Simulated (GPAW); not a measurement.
Crystal: TiC.

```xyz
2
Lattice="0.0000 2.1657 2.1657 2.1657 0.0000 2.1657 2.1657 2.1657 0.0000" Properties=species:S:1:pos:R:3 pbc="T T T"
Ti    0.0000    0.0000    0.0000
C     2.1657    2.1657    2.1657
```

The cell is a database's computed one.

- Program: GPAW 26.7.0
- Task: relaxation of cell and atoms
- Functional: PBEsol
- Dispersion: D3(BJ)+ATM
- Potentials or basis: PAW data sets generated in the run's folder for this functional
- Cutoff: 800 eV
- Basis: pw
- k mesh: 11 × 11 × 11
- Occupations: fermi-dirac, width 0.05 eV
- Spin: no spin polarisation

At the start: pressure -11.0 GPa; volume 10.16 Å³/atom.

How do energy, volume and symmetry change on relaxing?

Over 4 steps the energy falls by 13.6 meV/atom and the volume is 9.73 Å³/atom (-4.2 %); space group Fm-3m (No. 225, to 0.05 Å).

Step by step:
| step | energy change (eV) | largest force (eV/Å) | pressure (GPa) | volume (Å³) |
| --- | --- | --- | --- | --- |
| 1 | 0.0000 | 0.0000 | -11.04 | 20.32 |
| 2 | -0.0164 | 0.0000 | -7.38 | 20.01 |
| 3 | -0.0272 | 0.0000 | 0.35 | 19.44 |
| 4 | -0.0273 | 0.0000 | -0.01 | 19.47 |

Final structure:
```
Ti C
1.0
     0.00000    2.13516    2.13516
     2.13516    0.00000    2.13516
     2.13516    2.13516    0.00000
Ti C
1 1
Cartesian
  0.0000 0.0000 0.0000
  2.1352 2.1352 2.1352
```

Caveat: the real-space grid changes only in steps as the cell moves; pairwise dispersion overbinds metals, which lowers pressure and volume.

The GPAW run behind this (2 atoms in its input) took 52 s (wall time) on one thread of Arm Neoverse V2. The host was shared, so the time is rough.
